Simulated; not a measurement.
YOF (R-3m)

Computed with DFT PBEsol, scalar-relativistic, plane waves, PAW.

Plane waves to 420 eV, a k mesh through Γ of 6×6×6 on the computed 6-atom cell and Gaussian smearing (0.02 eV); no spin polarisation.

The structure is relaxed at this level of theory with its symmetry kept. Whether it is the stable form of this composition wasn't checked.

```
CELL_PARAMETERS angstrom
1.88696 1.08944 6.27384
-1.88696 1.08944 6.27384
0.00000 -2.17887 6.27384
ATOMIC_POSITIONS crystal
Y 0.24126 0.24126 0.24126
Y 0.75874 0.75874 0.75874
O 0.12154 0.12154 0.12154
O 0.87846 0.87846 0.87846
F 0.36987 0.36987 0.36987
F 0.63013 0.63013 0.63013
```

* Space group: R-3m (No. 166)
* Volume per atom: 12.90 Å³
* Formation energy from the elements' standard states (uncorrected): -3.944 eV/atom
* Kohn–Sham band gap: 4.96 eV, direct at (-0.036, 0.292, -0.370) (the valley at H2 lies within 0.03 eV, so the order isn't resolved)
* Löwdin character of the top 1 eV of the valence band: O 2p 81 %, Y 4d 9 %, F 2p 7 %
* Löwdin character of the lowest 1 eV of the conduction band: Y 4d 76 %, O 2p 14 %
* Electron masses at the edge by Cartesian direction of the standard setting (m_e; degenerate bands sorted by energy; no spin-orbit coupling): x: 0.86; y: 0.89; z: over 30
* Hole masses at the edge by Cartesian direction of the standard setting (m_e; degenerate bands sorted by energy; no spin-orbit coupling): x: 1.7; y: 1.8; z: over 30
* Bulk modulus: 142 GPa
* Its pressure derivative: 5.2
* Bader charges (e): Y (2 in the cell) 2.21, O (2 in the cell) -1.38, F (2 in the cell) -0.83

Cost: 10 of the runs behind this (inputs of 2 to 6 atoms) took 1.4 to 48 s of wall time each (median 11 s), on 1 to 4 threads of Arm Neoverse V1 or Arm Neoverse V2 (where recorded). Among them: PBEsol cell relaxation, 5.1 s on 4 threads; PBEsol fixed-volume relaxation (4 runs), 17 to 19 s each on one thread; PBEsol single point, 48 s on one thread. Each time covers all that its run computed. Some hosts were shared with other jobs. The program was a development build.
